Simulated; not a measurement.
**KH4O2F — 17O nuclear quadrupole resonance**

Cell: a computed structure from the Materials Project (it need not be an observed phase).

```
K H O F
1.0
     4.12652    0.00000    0.00000
     0.00000    5.19358    0.00000
     0.00000    0.00000    8.85597
K H O F
2 8 4 2
Direct
  0.50000 0.60828 0.49996
  0.50000 0.39172 0.99996
  0.31013 0.90082 0.18007
  0.68986 0.90082 0.18007
  0.00000 0.22593 0.29185
  0.00000 0.13926 0.46273
  0.31013 0.09918 0.68007
  0.68986 0.09918 0.68007
  0.00000 0.77407 0.79185
  0.00000 0.86074 0.96273
  0.50000 0.79714 0.21148
  0.00000 0.29210 0.39630
  0.50000 0.20286 0.71148
  0.00000 0.70790 0.89630
  0.00000 0.09242 0.11095
  0.00000 0.90758 0.61095
```

Atom numbers follow the list; atoms alike are taken as one site, whose name carries the number of the first.

Method: Kohn–Sham DFT, r2SCAN, plane waves and PAW, scalar-relativistic, 500 eV cutoff, Γ-centred 6×5×3 k-points, Fermi–Dirac smearing 0.02 eV.

17O: I = 5/2, Q = -25.58 mb (year-2017 value). Static lattice, zero field.

Problem. Predict the zero-field 17O lines of each site.

Solution. For I = 5/2 and η = 0 the lines are 3|C_Q|/20 and twice that; η pulls their ratio below 2. At large η the states mix, and weaker lines appear at sums of the main ones; lines under 5 % of the strongest are left out.

```
site   atoms  V_zz (10²¹ V/m²)  C_Q (MHz)     η  line frequencies (MHz)
 O11  11, 13            -13.65       8.44  0.84        2.00, 2.29, 4.30
 O12  12, 14            -13.88       8.59  0.85        2.05, 2.33, 4.38
```

The largest force is 0.5 eV/Å, so the atoms aren't at the calculated equilibrium and relaxing them would move these values.

Hardware: 1 thread of AMD EPYC 9R45 (Zen 5) (x86_64; 16 cores open to the job, memory cap 2.5 GiB, no GPU), a shared host with a load of 0.2 a core. Wall time 19 s, CPU time 19 s, peak memory 0.87 GiB.
